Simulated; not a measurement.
# Hafnium, hcp under LDA: testing the k-point mesh

Aim: find which k-point mesh is enough for energy and pressure. The geometry was relaxed under LDA beforehand and stays fixed; 7 values are run, from 2×2×1 to 17×17×9. Wanted are the values from which on the energy stays within 10 and 1 meV/atom, and the pressure within 0.5 GPa, of the last run. Within the series other settings stay, but some runs also write fields, which adds to their time. Spin polarisation is left out.

Method: DFT LDA, plane waves with PAW, scalar-relativistic.

**What is known from experiment.**

The Raman-active E2g phonon at Γ lies at 85 cm⁻¹ at room temperature and atmospheric pressure, measured on a plate cut from a single crystal of 99.8% purity [1]. The source finds it close to the TO mode energy from neutron scattering [1].

For metallic hafnium, XPS with Al Kα radiation places the 4f7/2 level at 14.35 ± 0.05 eV, referenced to Ag 3d5/2 at 368.27 eV; the same paper quotes an earlier 14.31 eV [4]. A Hf(0001) substrate beneath a HfTe₅ film, measured with synchrotron light, gives 14.29 eV for 4f7/2 and 15.96 eV for 4f5/2 [3], a splitting of 1.67 eV. A calculation without spin-orbit coupling yields a single 4f level, to be compared with the weighted mean of this doublet, about 0.7 eV deeper than 4f7/2.

The superconducting transition temperature at atmospheric pressure is 0.128 K, quoted from earlier work [1]. In evaporated films on silicon, resistance appears on heating at 87 mK (60 nm) and 140 mK (97 nm) for a 99.95% source, and at 111 mK (100 nm) for a 99.9% source [2]. A 100 nm film on sapphire from the latter source gives 125 mK, and a 115 nm film on silicon has a critical temperature of 166.5 mK [2].

Two earlier X-ray diffraction experiments put the onset of the α to ω transition on compression at 45.8 GPa and, at room temperature, above 50.6 GPa [1]. Nonhydrostatic stress has been proposed as affecting the lower value [1]. Both show wide hysteresis [1], so neither onset is an equilibrium pressure.

The room-temperature resistivities, 6.7 × 10⁻⁷ Ω m for the 60 nm film and 6.9 × 10⁻⁷ Ω m for the 115 nm film [2], are doubtful as values for hafnium itself, being about twice the usual bulk figure. The normal-state resistivity of the thicker film at 20 mK is still about half its room-temperature value [2], a sign of strong defect or impurity scattering.

Sources

[1] "Phonon mode softening and elastic properties of hafnium under pressure" (2018, arXiv:1802.07531)
[2] "Investigation of Hafnium Thin Films for Design of TES Microcalorimeters" (2023, doi:10.3390/ma17010222)
[3] "Spontaneous Formation of a Superconductor-Topological Insulator-Normal Metal Layered Heterostructure" (2020, arXiv:2004.02742)
[4] "Hafnium silicide formation on Si(001)" (2002, arXiv:cond-mat/0202360)

The runs below aren't set against these values.

## 1. The starting structure

The structure is hexagonal, space group P6_3/mmc (No. 194). The conventional cell has a = 3.118 Å, b = 3.118 Å, c = 4.948 Å, α = 90.00°, β = 90.00°, γ = 120.00°. Around Hf (site symmetry -6m2) lie 12 Hf at 3.06 to 3.12 Å.

Structure file:

```xyz
2
Lattice="3.1184 0.0000 0.0000 -1.5592 2.7006 0.0000 0.0000 0.0000 4.9475" Properties=species:S:1:pos:R:3 pbc="T T T"
Hf    0.0000    1.8004    1.2369
Hf    1.5592    0.9002    3.7107
```

## 2. Run at 2×2×1

The run at 2×2×1.

Input file input.yaml:

```yaml
crystal:
  lattice:
    - [3.1183974891, 0.0, 0.0]
    - [-1.5591987445, 2.7006114446, 0.0]
    - [0.0, 0.0, 4.9475473504]
  atoms:
    - { symbol: Hf, position: [0.3333333333, 0.6666666667, 0.25] }
    - { symbol: Hf, position: [0.6666666667, 0.3333333333, 0.75] }
hamiltonian:
  xc: lda
  pseudopotentials:
    kind: paw
    paw:
      Hf: "pseudopotentials/Hf.paw"
basis:
  ecutwfc: 420
  fft_grid_basis: typed
kpoints:
  mp_grid: { grid: [2, 2, 1], shift: [0, 0, 0] }
magnetization:
  spin_polarized: false
scf:
  occupations: { method: fermi_dirac, width: 0.1 }
  lower_state_search: "off"
output:
  stress: true
```

Started as:

```console
$ dft run input.yaml --threads 2 --pin off --max-ram 5120MiB --backend cpu --events-out ev --progress --plain --runs-dir out
```

What it wrote, shortened:

```text
Warning: <dir> the record states the generating functional pbe (its physics header spells it `PBE`), which answers neither for hamiltonian.xc's functional nor for the lda family's — results may be inconsistent (PPs are generated against a specific XC)
Warning: RAYON_NUM_THREADS=2 ignored (pool sized by the plan → 2); use --threads N
[...]
Pseudopotentials: kind: paw
Pseudopotential: Hf, paw, valence charge 26, recommended cutoff 420 eV (normal), <dir>
Functional definition: SPW92
[...]
Crystal: 2 atoms, lattice volume = 41.666 Å³
Basis set: ecut = 420 eV, 809 PW (Γ)
Bands: 32, of which v1, the nominal top of the filled ones, is band 26 counted from 1 (25 counted from 0)
Symmetry: 24 space group operations
Space group: P63/mmc (ITA 194), of the structure as read, at distance tolerance 3.5e-5 Å
k-points: 2 of 4
[...]
SCF iter   1: F=—  HF=-30954.748473 eV  |F-HF|=—  |Δ(HF+E_count)|=         —  Δρ=1.62e-2  dr2=8.43e-2  ethr=1.77e-3  ⟨swp⟩=4.0  Hψ=207  notcnv=0
[...]
SCF iter   7: F=-30954.717060 eV  HF=-30954.717060 eV  |F-HF|=6.55e-8  |Δ(HF+E_count)|=   1.64e-6  Δρ=1.35e-5  dr2=9.43e-8  ethr=1.92e-10  ⟨swp⟩=6.0  Hψ=351  notcnv=0
[...]
SCF converged after 7 iterations
Free energy (F): -30954.717060 eV
[...]
E sigma→0 (E₀):  -30954.624545 eV
Entropy (-TS):   -0.185031 eV (-92.515 meV/atom)
Fermi energy:    21.924044 eV
[...]
--- Stress (GPa, compression-positive) ---
        7.170995      -0.000000       0.000000
       -0.000000       7.170995       0.000000
        0.000000       0.000000     -29.978674
  P = ⅓ Tr σ = -5.2122 GPa (-52.122 kbar)
```

Wall time 0.32 s (2 threads of Arm Neoverse V2, shared host); peak memory 0.26 GiB.

## 3. Run at 3×3×2

The run at 3×3×2.

Edit input.yaml of step 2 so:

```diff
@@ -18,3 +18,3 @@
 kpoints:
-  mp_grid: { grid: [2, 2, 1], shift: [0, 0, 0] }
+  mp_grid: { grid: [3, 3, 2], shift: [0, 0, 0] }
 magnetization:
```

Started as:

```console
$ dft run input.yaml --threads 2 --pin off --max-ram 5120MiB --backend cpu --events-out ev --progress --plain --runs-dir out
```

What it wrote, shortened:

```text
Warning: <dir> the record states the generating functional pbe (its physics header spells it `PBE`), which answers neither for hamiltonian.xc's functional nor for the lda family's — results may be inconsistent (PPs are generated against a specific XC)
Warning: RAYON_NUM_THREADS=2 ignored (pool sized by the plan → 2); use --threads N
[...]
[... 3 set-up lines as earlier in the session ...]
[...]
Crystal: 2 atoms, lattice volume = 41.666 Å³
Basis set: ecut = 420 eV, 809 PW (Γ)
Bands: 32, of which v1, the nominal top of the filled ones, is band 26 counted from 1 (25 counted from 0)
[... 2 set-up lines as earlier in the session ...]
k-points: 6 of 18
[...]
SCF iter   1: F=—  HF=-30953.794180 eV  |F-HF|=—  |Δ(HF+E_count)|=         —  Δρ=5.30e-3  dr2=6.25e-3  ethr=1.77e-3  ⟨swp⟩=4.7  Hψ=621  notcnv=0
[...]
SCF iter   6: F=-30953.792484 eV  HF=-30953.792484 eV  |F-HF|=1.06e-8  |Δ(HF+E_count)|=   4.59e-8  Δρ=1.50e-5  dr2=5.04e-8  ethr=1.92e-10  ⟨swp⟩=4.3  Hψ=1043  notcnv=0
[...]
SCF converged after 6 iterations
Free energy (F): -30953.792484 eV
[...]
E sigma→0 (E₀):  -30953.768148 eV
Entropy (-TS):   -0.048673 eV (-24.337 meV/atom)
Fermi energy:    21.222725 eV
[...]
--- Stress (GPa, compression-positive) ---
       -1.455834      -0.000000       0.000000
       -0.000000      -1.455834      -0.000000
        0.000000      -0.000000       1.042508
  P = ⅓ Tr σ = -0.6231 GPa (-6.231 kbar)
```

It took 0.4 s on 2 threads of Arm Neoverse V2, shared host; peak memory 0.27 GiB.

## 4. Run at 4×4×3

The run at 4×4×3.

Edit input.yaml of step 3 so:

```diff
@@ -18,3 +18,3 @@
 kpoints:
-  mp_grid: { grid: [3, 3, 2], shift: [0, 0, 0] }
+  mp_grid: { grid: [4, 4, 3], shift: [0, 0, 0] }
 magnetization:
@@ -26 +26,5 @@
   stress: true
+  write_density: true
+  write_potential: true
+  elf: true
+  volumetric_format: npy
```

Started as:

```console
$ dft run input.yaml --threads 2 --pin off --max-ram 5120MiB --backend cpu --events-out ev --progress --plain --runs-dir out
```

What it wrote, shortened:

```text
Warning: <dir> the record states the generating functional pbe (its physics header spells it `PBE`), which answers neither for hamiltonian.xc's functional nor for the lda family's — results may be inconsistent (PPs are generated against a specific XC)
Warning: RAYON_NUM_THREADS=2 ignored (pool sized by the plan → 2); use --threads N
[...]
[... 3 set-up lines as earlier in the session ...]
[...]
Crystal: 2 atoms, lattice volume = 41.666 Å³
Basis set: ecut = 420 eV, 809 PW (Γ)
Bands: 32, of which v1, the nominal top of the filled ones, is band 26 counted from 1 (25 counted from 0)
[... 2 set-up lines as earlier in the session ...]
k-points: 8 of 48
[...]
SCF iter   1: F=—  HF=-30953.683623 eV  |F-HF|=—  |Δ(HF+E_count)|=         —  Δρ=4.56e-3  dr2=3.49e-3  ethr=1.77e-3  ⟨swp⟩=4.2  Hψ=843  notcnv=0
[...]
SCF iter   6: F=-30953.682806 eV  HF=-30953.682806 eV  |F-HF|=4.12e-9  |Δ(HF+E_count)|=   1.51e-7  Δρ=8.14e-6  dr2=1.73e-8  ethr=1.92e-10  ⟨swp⟩=10.5  Hψ=2088  notcnv=0
[...]
SCF converged after 6 iterations
Free energy (F): -30953.682806 eV
[...]
E sigma→0 (E₀):  -30953.649414 eV
Entropy (-TS):   -0.066784 eV (-33.392 meV/atom)
Fermi energy:    21.020130 eV
[...]
--- Stress (GPa, compression-positive) ---
        3.881604       0.000000       0.000000
        0.000000       3.881604      -0.000000
        0.000000       0.000000      -4.518784
  P = ⅓ Tr σ = 1.0815 GPa (10.815 kbar)
--- Band table (eV; the first three rows and the last of 8) ---
[...]
```

Run time: 0.55 s. Hardware: 2 threads of Arm Neoverse V2, shared host; peak memory 0.28 GiB.

## 5. Run at 6×6×3

The run at 6×6×3.

Edit input.yaml of step 4 so:

```diff
@@ -18,3 +18,3 @@
 kpoints:
-  mp_grid: { grid: [4, 4, 3], shift: [0, 0, 0] }
+  mp_grid: { grid: [6, 6, 3], shift: [0, 0, 0] }
 magnetization:
@@ -26,5 +26 @@
   stress: true
-  write_density: true
-  write_potential: true
-  elf: true
-  volumetric_format: npy
```

Started as:

```console
$ dft run input.yaml --threads 2 --pin off --max-ram 5120MiB --backend cpu --events-out ev --progress --plain --runs-dir out
```

What it wrote, shortened:

```text
Warning: <dir> the record states the generating functional pbe (its physics header spells it `PBE`), which answers neither for hamiltonian.xc's functional nor for the lda family's — results may be inconsistent (PPs are generated against a specific XC)
Warning: RAYON_NUM_THREADS=2 ignored (pool sized by the plan → 2); use --threads N
[...]
[... 3 set-up lines as earlier in the session ...]
[...]
Crystal: 2 atoms, lattice volume = 41.666 Å³
Basis set: ecut = 420 eV, 809 PW (Γ)
Bands: 32, of which v1, the nominal top of the filled ones, is band 26 counted from 1 (25 counted from 0)
[... 2 set-up lines as earlier in the session ...]
k-points: 14 of 108
[...]
SCF iter   1: F=—  HF=-30953.692369 eV  |F-HF|=—  |Δ(HF+E_count)|=         —  Δρ=4.21e-3  dr2=2.42e-3  ethr=1.77e-3  ⟨swp⟩=4.2  Hψ=1463  notcnv=0
[...]
SCF iter   6: F=-30953.692248 eV  HF=-30953.692248 eV  |F-HF|=7.69e-9  |Δ(HF+E_count)|=   4.43e-8  Δρ=7.20e-6  dr2=1.30e-8  ethr=1.92e-10  ⟨swp⟩=5.3  Hψ=1804  notcnv=0
[...]
SCF converged after 6 iterations
Free energy (F): -30953.692248 eV
[...]
E sigma→0 (E₀):  -30953.650750 eV
Entropy (-TS):   -0.082995 eV (-41.497 meV/atom)
Fermi energy:    21.160918 eV
[...]
--- Stress (GPa, compression-positive) ---
        0.602268      -0.000000       0.000000
        0.000000       0.602268       0.000000
        0.000000       0.000000       0.519227
  P = ⅓ Tr σ = 0.5746 GPa (5.746 kbar)
```

Wall time 0.56 s (2 threads of Arm Neoverse V2, shared host); peak memory 0.28 GiB.

## 6. Run at 7×7×4

The run at 7×7×4.

Edit input.yaml of step 5 so:

```diff
@@ -18,3 +18,3 @@
 kpoints:
-  mp_grid: { grid: [6, 6, 3], shift: [0, 0, 0] }
+  mp_grid: { grid: [7, 7, 4], shift: [0, 0, 0] }
 magnetization:
```

Started as:

```console
$ dft run input.yaml --threads 2 --pin off --max-ram 5120MiB --backend cpu --events-out ev --progress --plain --runs-dir out
```

What it wrote, shortened:

```text
Warning: <dir> the record states the generating functional pbe (its physics header spells it `PBE`), which answers neither for hamiltonian.xc's functional nor for the lda family's — results may be inconsistent (PPs are generated against a specific XC)
Warning: RAYON_NUM_THREADS=2 ignored (pool sized by the plan → 2); use --threads N
[...]
[... 3 set-up lines as earlier in the session ...]
[...]
Crystal: 2 atoms, lattice volume = 41.666 Å³
Basis set: ecut = 420 eV, 809 PW (Γ)
Bands: 32, of which v1, the nominal top of the filled ones, is band 26 counted from 1 (25 counted from 0)
[... 2 set-up lines as earlier in the session ...]
k-points: 24 of 196
[...]
SCF iter   1: F=—  HF=-30953.739179 eV  |F-HF|=—  |Δ(HF+E_count)|=         —  Δρ=4.32e-3  dr2=2.54e-3  ethr=1.77e-3  ⟨swp⟩=4.5  Hψ=2528  notcnv=0
[...]
SCF iter   6: F=-30953.739047 eV  HF=-30953.739047 eV  |F-HF|=1.74e-8  |Δ(HF+E_count)|=   1.09e-7  Δρ=9.71e-6  dr2=3.19e-8  ethr=1.92e-10  ⟨swp⟩=5.3  Hψ=3178  notcnv=0
[...]
SCF converged after 6 iterations
Free energy (F): -30953.739047 eV
[...]
E sigma→0 (E₀):  -30953.707254 eV
Entropy (-TS):   -0.063586 eV (-31.793 meV/atom)
Fermi energy:    21.193319 eV
[...]
--- Stress (GPa, compression-positive) ---
        0.138231       0.000000       0.000000
        0.000000       0.138231      -0.000000
        0.000000      -0.000000       0.169258
  P = ⅓ Tr σ = 0.1486 GPa (1.486 kbar)
```

It took 0.75 s on 2 threads of Arm Neoverse V2, shared host; peak memory 0.3 GiB.

## 7. Run at 9×9×5

The run at 9×9×5.

Edit input.yaml of step 6 so:

```diff
@@ -18,3 +18,3 @@
 kpoints:
-  mp_grid: { grid: [7, 7, 4], shift: [0, 0, 0] }
+  mp_grid: { grid: [9, 9, 5], shift: [0, 0, 0] }
 magnetization:
```

Started as:

```console
$ dft run input.yaml --threads 2 --pin off --max-ram 5120MiB --backend cpu --events-out ev --progress --plain --runs-dir out
```

What it wrote, shortened:

```text
Warning: <dir> the record states the generating functional pbe (its physics header spells it `PBE`), which answers neither for hamiltonian.xc's functional nor for the lda family's — results may be inconsistent (PPs are generated against a specific XC)
Warning: RAYON_NUM_THREADS=2 ignored (pool sized by the plan → 2); use --threads N
[...]
[... 3 set-up lines as earlier in the session ...]
[...]
Crystal: 2 atoms, lattice volume = 41.666 Å³
Basis set: ecut = 420 eV, 809 PW (Γ)
Bands: 32, of which v1, the nominal top of the filled ones, is band 26 counted from 1 (25 counted from 0)
[... 2 set-up lines as earlier in the session ...]
k-points: 36 of 405
[...]
SCF iter   1: F=—  HF=-30953.747094 eV  |F-HF|=—  |Δ(HF+E_count)|=         —  Δρ=4.35e-3  dr2=2.39e-3  ethr=1.77e-3  ⟨swp⟩=4.7  Hψ=3832  notcnv=0
[...]
SCF iter   6: F=-30953.747022 eV  HF=-30953.747022 eV  |F-HF|=1.31e-8  |Δ(HF+E_count)|=   6.34e-8  Δρ=8.61e-6  dr2=2.15e-8  ethr=1.92e-10  ⟨swp⟩=5.3  Hψ=4813  notcnv=0
[...]
SCF converged after 6 iterations
Free energy (F): -30953.747022 eV
[...]
E sigma→0 (E₀):  -30953.722282 eV
Entropy (-TS):   -0.049479 eV (-24.740 meV/atom)
Fermi energy:    21.145994 eV
[...]
--- Stress (GPa, compression-positive) ---
       -0.243866      -0.000000       0.000000
       -0.000000      -0.243866      -0.000000
        0.000000      -0.000000       0.167158
  P = ⅓ Tr σ = -0.1069 GPa (-1.069 kbar)
```

It took 1 s on 2 threads of Arm Neoverse V2, shared host; peak memory 0.32 GiB.

## 8. Run at 17×17×9

The run at 17×17×9.

Edit input.yaml of step 7 so:

```diff
@@ -18,3 +18,3 @@
 kpoints:
-  mp_grid: { grid: [9, 9, 5], shift: [0, 0, 0] }
+  mp_grid: { grid: [17, 17, 9], shift: [0, 0, 0] }
 magnetization:
@@ -26 +26,5 @@
   stress: true
+  write_density: true
+  write_potential: true
+  elf: true
+  volumetric_format: npy
```

Started as:

```console
$ dft run input.yaml --threads 2 --pin off --max-ram 5120MiB --backend cpu --events-out ev --progress --plain --runs-dir out
```

What it wrote, shortened:

```text
Warning: <dir> the record states the generating functional pbe (its physics header spells it `PBE`), which answers neither for hamiltonian.xc's functional nor for the lda family's — results may be inconsistent (PPs are generated against a specific XC)
Warning: RAYON_NUM_THREADS=2 ignored (pool sized by the plan → 2); use --threads N
[...]
[... 3 set-up lines as earlier in the session ...]
[...]
Crystal: 2 atoms, lattice volume = 41.666 Å³
Basis set: ecut = 420 eV, 809 PW (Γ)
Bands: 32, of which v1, the nominal top of the filled ones, is band 26 counted from 1 (25 counted from 0)
[... 2 set-up lines as earlier in the session ...]
k-points: 165 of 2601
[...]
SCF iter   1: F=—  HF=-30953.743160 eV  |F-HF|=—  |Δ(HF+E_count)|=         —  Δρ=4.33e-3  dr2=2.33e-3  ethr=1.77e-3  ⟨swp⟩=4.6  Hψ=17499  notcnv=0
[...]
SCF iter   6: F=-30953.743126 eV  HF=-30953.743126 eV  |F-HF|=1.18e-8  |Δ(HF+E_count)|=   5.28e-8  Δρ=8.19e-6  dr2=1.87e-8  ethr=1.92e-10  ⟨swp⟩=9.9  Hψ=43243  notcnv=0
[...]
SCF converged after 6 iterations
Free energy (F): -30953.743126 eV
[...]
E sigma→0 (E₀):  -30953.715438 eV
Entropy (-TS):   -0.055376 eV (-27.688 meV/atom)
Fermi energy:    21.142564 eV
[...]
--- Stress (GPa, compression-positive) ---
       -0.046267       0.000000       0.000000
        0.000000      -0.046267      -0.000000
        0.000000       0.000000       0.059538
  P = ⅓ Tr σ = -0.0110 GPa (-0.110 kbar)
--- Band table (eV; the first three rows and the last of 165) ---
[...]
```

It took 5.5 s on 2 threads of Arm Neoverse V2, shared host; peak memory 0.43 GiB.

## 9. All values side by side

Differences are taken from the run at 17×17×9.

```csv
k-mesh,k-points,E(σ → 0) (meV/atom),P (GPa),SCF cycles,CPU time
2×2×1,2,-454.55,-5.21,7,0.44 s
3×3×2,6,-26.35,-0.62,6,0.6 s
4×4×3,8,33.01,1.08,6,0.88 s
6×6×3,14,32.34,0.57,6,0.91 s
7×7×4,24,4.09,0.15,6,1.3 s
9×9×5,36,-3.42,-0.11,6,1.8 s
17×17×9,165,0.00,-0.01,6,11 s
```

## 10. What came out

```
                                           quantity                       value
       E(σ → 0) stays within 10 meV/atom of 17×17×9               from 7×7×4 on
                   E(σ → 0) stays within 1 meV/atom  not reached before 17×17×9
                      pressure stays within 0.5 GPa               from 7×7×4 on
                                pressure at 17×17×9                   -0.01 GPa
                    CPU time, dearest over cheapest                          24
energy of a separate run on a finer mesh (19×19×11)  +0.2 meV/atom from 17×17×9
```

What this shows: The far end, 2×2×1, lies -454.6 meV/atom and -5.2 GPa from the yardstick. Convergence in k is not monotonic; the energy swings about its limit. The energy has not settled to 1 meV/atom before the last mesh. A Fermi surface needs many points. A run on a finer mesh agrees with the yardstick to 1 meV/atom. The cell taken over is 7 % smaller than the measured one (22.38 Å³/atom, COD).
